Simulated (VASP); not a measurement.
# Si2N2O (Sinoite) (Cmc2_1) in VASP: a series of runs

One crystal, Si2N2O (Sinoite), is run at these levels: PBEsol; tasks: single point.

Program: VASP 6.6.1. These are calculated values, not measurements. Logs are shortened: lines on timing, memory, paths and dates and some standing lists are left out, and cuts for length are marked.

### 1 The undisturbed crystal

The structure is orthorhombic, space group Cmc2_1 (No. 36). Conventional cell: a = 8.869 Å, b = 5.493 Å, c = 4.849 Å, α = 90.00°, β = 90.00°, γ = 90.00°. Around Si (site symmetry 1) lie 1 O at 1.65 Å and 3 N at 1.67 to 1.76 Å. O (site symmetry m) has 2 Si at 1.65 Å as nearest neighbours. Around N (site symmetry 1) lie 3 Si at 1.67 to 1.76 Å.

### 2 Single point, PBEsol

The input, INCAR:

```
PREC = Accurate
ENCUT = 450
EDIFF = 1E-5
ISMEAR = 0
SIGMA = 0.05
LREAL = False
LASPH = True
NELM = 100
ALGO = Normal
ISIF = 2
LWAVE = False
LCHARG = False
GGA = PS
ADDGRID = False
```

The input, KPOINTS:

```
regular mesh
0
Gamma
  3 3 3
```

The input, POSCAR:

```
Si2N2O
1.0
    4.4345000000     -2.7465000000      0.0000000000
    4.4345000000      2.7465000000      0.0000000000
    0.0000000000      0.0000000000      4.8490000000
Si O N
4 2 4
Direct
    0.0327150000      0.3132170000      0.2437050000
    0.9546230000      0.6717950000      0.7300690000
    0.6838960000      0.9511570000      0.2380280000
    0.3355470000      0.0096600000      0.7458680000
    0.7771300000      0.2224410000      0.2793410000
    0.2073350000      0.7847830000      0.7801690000
    0.1029240000      0.3148440000      0.9005620000
    0.9145430000      0.6550820000      0.3864080000
    0.6521980000      0.9094290000      0.8792720000
    0.3567230000      0.0732840000      0.3779720000
```

Potentials or basis: VASP PAW PBE potentials, release 64 (Si, O, N).

Command:

```sh
> cat potpaw_PBE.64/Si/POTCAR potpaw_PBE.64/O/POTCAR potpaw_PBE.64/N/POTCAR > POTCAR
> mpirun -np 1 vasp_std > vasp.out
```

OUTCAR:

```text
PREC = Accurate
   ENCUT = 450
   EDIFF = 1E-5
   ISMEAR = 0
   LREAL = False
   LASPH = True
   NELM = 100
   ISIF = 2
   GGA = PS

 Found     14 irreducible k-points:

 Following reciprocal coordinates:
            Coordinates               Weight
  0.000000  0.000000  0.000000      1.000000
  0.333333 -0.000000  0.000000      2.000000
  0.000000 -0.333333  0.000000      2.000000
  0.333333  0.333333  0.000000      2.000000
 -0.333333  0.333333  0.000000      2.000000
  0.000000  0.000000  0.333333      2.000000
   k-points           NKPTS =     14   k-points in BZ     NKDIM =     14   number of bands    NBANDS=     30
   number of dos      NEDOS =    301   number of ions     NIONS =     10
   total plane-waves  NPLWV =  46656
   dimension x,y,z NGX =    36 NGY =   36 NGZ =   36
   dimension x,y,z NGXF=    72 NGYF=   72 NGZF=   72
   ions per type =               4   2   4
   NGX,Y,Z   is equivalent  to a cutoff of  11.47, 11.47, 12.34 a.u.
   NGXF,Y,Z  is equivalent  to a cutoff of  22.95, 22.95, 24.68 a.u.
 SYSTEM =  unknown system
   PREC   = accura    normal or accurate (medium, high low for compatibility)
   ISTART =      0    job   : 0-new  1-cont  2-samecut
   ICHARG =      2    charge: 1-file 2-atom 10-const
   ISPIN  =      1    spin polarized calculation?
   LNONCOLLINEAR =      F non collinear calculations
   LSORBIT =      F    spin-orbit coupling
   LASPH  =      T    aspherical Exc in radial PAW
   ENCUT  =  450.0 eV  33.07 Ry    5.75 a.u.   9.02  9.02  8.39*2*pi/ulx,y,z
   NELM   =    100;   NELMIN=  2; NELMDL= -5     # of ELM steps
   EDIFF  = 0.1E-04   stopping-criterion for ELM
   LREAL  =      F    real-space projection
   EDIFFG = 0.1E-03   stopping-criterion for IOM
   NSW    =      0    number of steps for IOM
   IBRION =     -1    ionic relax: 0-MD 1-quasi-New 2-CG
   NFREE  =      0    steps in history (QN), initial steepest desc. (CG)
   ISIF   =      2    stress and relaxation
   ISYM   =      2    0-nonsym 1-usesym 2-fastsym
   POTIM  = 0.5000    time-step for ionic-motion
   TEBEG  =    0.0;   TEEND  =   0.0 temperature during run
   PSTRESS=    0.0 pullay stress
   NELECT =      48.0000    total number of electrons
   NUPDOWN=      -1.0000    fix difference up-down
   EMIN   =  10.00;   EMAX   =-10.00  energy-range for DOS
   EFERMI =   0.00;   METHOD = LEGACY
   ISMEAR =     0;   SIGMA  =   0.05  broadening in eV -4-tet -1-fermi 0-gaus
   EFERMI_NEDOS =   21; number of points for ismear=-14 and -15
   IALGO  =     38    algorithm
   IMIX   =      4    mixing-type and parameters
     AMIX     =   0.40;   BMIX     =  1.00
     AMIX_MAG =   1.60;   BMIX_MAG =  1.00
  volume/ion in A,a.u.               =      11.81        79.71
  Fermi-wavevector in a.u.,A,eV,Ry     =   1.212606  2.291493 20.006192  1.470414
  Thomas-Fermi vector in A             =   2.348085
   LORBIT       =      0    0 simple, 1 ext, 2 COOP (PROOUT), +10 PAW based schemes
   GGA     = PS    functional components
   LHFCALC =     F    Hartree Fock is set to
   AEXX    =    0.0000 exact exchange contribution
   IVDW    =     0    specifies the selected vdW correction
   LEPSILON=     F    determine dielectric tensor
   LRPA    =     F    only Hartree local field effects (RPA)
 non-spin polarized calculation
 Gauss-broadening in eV      SIGMA  =   0.05
  energy-cutoff  :      450.00
  volume of cell :      118.12
 maximum number of plane-waves:      2581
   NGX = 19   NGY = 19   NGZ = 17

 number of electron      47.9999999 magnetization

 Free energy of the ion-electron system (eV)
  ---------------------------------------------------
  ext. energy  EPLUGINS =         0.00000000
  ---------------------------------------------------
  free energy    TOTEN  =       -84.13862613 eV

  energy without entropy =      -84.13862613  energy(sigma->0) =      -84.13862613

 E-fermi :   4.2705     XC(G=0): -10.0197

 val. band max:        3.9646306837   @ k =   0.0000   0.0000   0.3333
 cond. band min:       8.9306471448   @ k =   0.0000   0.0000   0.0000
 fundamental gap:      4.9660164611
 Fermi energy:         4.2705475382

 k-point     1 :       0.0000    0.0000    0.0000
  band No.  band energies     occupation
      1     -15.1369      2.00000
      2     -14.5244      2.00000
      3     -12.3817      2.00000
      4     -10.9177      2.00000
      5     -10.5233      2.00000
      6      -9.9089      2.00000
[... 22 lines left out ...]
     29      11.8023      0.00000
     30      12.1811      0.00000

 k-point     2 :       0.3333   -0.0000    0.0000
  band No.  band energies     occupation
      1     -14.9646      2.00000
      2     -14.5517      2.00000
      3     -12.4650      2.00000
      4     -11.5369      2.00000
      5     -10.4421      2.00000
      6      -9.6785      2.00000
[... 22 lines left out ...]
     29      11.7707      0.00000
     30      12.1895      0.00000

 k-point     3 :       0.0000   -0.3333    0.0000
  band No.  band energies     occupation
      1     -14.9768      2.00000
      2     -14.5509      2.00000
      3     -12.4061      2.00000
      4     -11.5837      2.00000
      5     -10.4265      2.00000
      6      -9.6886      2.00000
[... 22 lines left out ...]
     29      11.7696      0.00000
     30      12.0281      0.00000

 k-point     4 :       0.3333    0.3333    0.0000
  band No.  band energies     occupation
      1     -14.8701      2.00000
      2     -14.5343      2.00000
      3     -12.9596      2.00000
      4     -10.8996      2.00000
      5     -10.5037      2.00000
      6      -9.8798      2.00000
[... 22 lines left out ...]
     29      11.5519      0.00000
     30      12.0370      0.00000

 k-point     5 :      -0.3333    0.3333    0.0000
  band No.  band energies     occupation
      1     -14.8221      2.00000
      2     -14.5480      2.00000
      3     -12.8481      2.00000
      4     -11.3874      2.00000
      5     -10.4509      2.00000
      6      -9.7093      2.00000
[... 22 lines left out ...]
     29      11.9464      0.00000
     30      12.2272      0.00000

 k-point     6 :       0.0000    0.0000    0.3333
  band No.  band energies     occupation
      1     -14.9610      2.00000
      2     -14.6502      2.00000
      3     -12.1136      2.00000
      4     -11.3487      2.00000
      5     -10.4064      2.00000
      6     -10.1251      2.00000
[... 22 lines left out ...]
     29      11.0375      0.00000
     30      11.2660      0.00000

 [... further k-points ...]

------------------------ aborting loop because EDIFF is reached ----------------------------------------

  FORCE on cell =-STRESS in cart. coord.  units (eV):
  Direction    XX          YY          ZZ          XY          YZ          ZX
  --------------------------------------------------------------------------------------
  -------------------------------------------------------------------------------------
  Total       -0.1510728      6.1447980      2.0135667     -3.9007059      0.2858878      0.7518965
  in kB       -2.0492291     83.3511797     27.3130471    -52.9111683      3.8779285     10.1991077
  external PRESSURE =      36.2049992 kB  Pullay stress =       0.0000000 kB

 VOLUME and BASIS-vectors are now :
 -----------------------------------------------------------------------------
  energy-cutoff  :      450.00
  volume of cell :      118.12
      direct lattice vectors                 reciprocal lattice vectors
     4.434500000 -2.746500000  0.000000000     0.112752283 -0.182049882  0.000000000
     4.434500000  2.746500000  0.000000000     0.112752283  0.182049882  0.000000000
     0.000000000  0.000000000  4.849000000     0.000000000  0.000000000  0.206228088

 POSITION                                       TOTAL-FORCE (eV/Angst)
 -----------------------------------------------------------------------------------
      1.53404      0.77040      1.18173         0.288065     -0.483693     -0.680923
      7.21235     -0.77679      3.54010         1.387923     -3.446761      1.531665
      7.25064      0.73403      1.15420         2.246737      2.736084     -1.739528
      1.53082     -0.89505      3.61671        -0.870920      1.997758     -2.841581
      4.43260     -1.52345      1.35452        -1.697590     -0.596068      0.408016
      4.39955      1.58596      3.78304        -2.133350     -0.269292      0.148832
      1.85259      0.58204      4.36683         1.766249      3.135020     -1.589082
      6.96050     -0.71261      1.87369        -0.995685     -2.039574      0.061060
      6.92503      0.70648      4.26359         1.145945     -2.006735      2.235066
      1.90687     -0.77847      1.83279        -1.137375      0.973262      2.466475
 -----------------------------------------------------------------------------------
    total drift:                                0.000465     -0.000492      0.000086

  FREE ENERGIE OF THE ION-ELECTRON SYSTEM (eV)
  ---------------------------------------------------
  free  energy   TOTEN  =       -84.1386261317 eV

  energy  without entropy=      -84.1386261317  energy(sigma->0) =      -84.13862613
```

It took 17 s on 1 thread of Intel Xeon 6975P-C (Granite Rapids), shared host; peak memory 0.21 GiB.

The run converged, but some of its settings lie outside the range that counts as converged, so its numbers aren't taken as properties of the crystal.

What came out:

- Free energy: -84.1386 eV
- Largest force: 4.019 eV/Å
- Band gap on the k mesh: 4.97 eV, indirect (least direct gap 4.99 eV)

Caveat: the k mesh is coarse (spacing up to 0.45 Å⁻¹), so the values aren't converged; the cutoff is under 1.25 times the usual one of these potentials, so pressure, stress and relaxed cells hold a basis-set (Pulay) error; the PAW data sets were made with another functional, which shifts forces and pressure a little; an odd mesh through Γ misses points on the zone boundary, where band edges often lie.

### 3 Single point, PBEsol

INCAR, as its differences from that of step 2:

```diff
@@ -2,3 +2,3 @@
 ENCUT = 450
-EDIFF = 1E-5
+EDIFF = 1E-7
 ISMEAR = 0
@@ -13,2 +13,2 @@
 GGA = PS
-ADDGRID = False
+ADDGRID = True
```

KPOINTS is that of step 2.

POSCAR is that of step 2.

Potentials or basis: VASP PAW PBE potentials, release 64 (Si, O, N).

Command:

```sh
> cat potpaw_PBE.64/Si/POTCAR potpaw_PBE.64/O/POTCAR potpaw_PBE.64/N/POTCAR > POTCAR
> mpirun -np 1 vasp_std > vasp.out
```

Run time: 24 s. Hardware: 1 thread of Intel Xeon 6975P-C (Granite Rapids), shared host; peak memory 0.27 GiB.

These settings aren't checked as converged: the numbers below hold their error.

Results:

- Free energy: -84.1386 eV
- Largest force: 4.019 eV/Å
- Band gap on the k mesh: 4.97 eV, indirect (least direct gap 4.99 eV)

Caveat: the k mesh is coarse (spacing up to 0.45 Å⁻¹), so the values aren't converged; the cutoff is under 1.25 times the usual one of these potentials, so pressure, stress and relaxed cells hold a basis-set (Pulay) error; the PAW data sets were made with another functional, which shifts forces and pressure a little; an odd mesh through Γ misses points on the zone boundary, where band edges often lie.
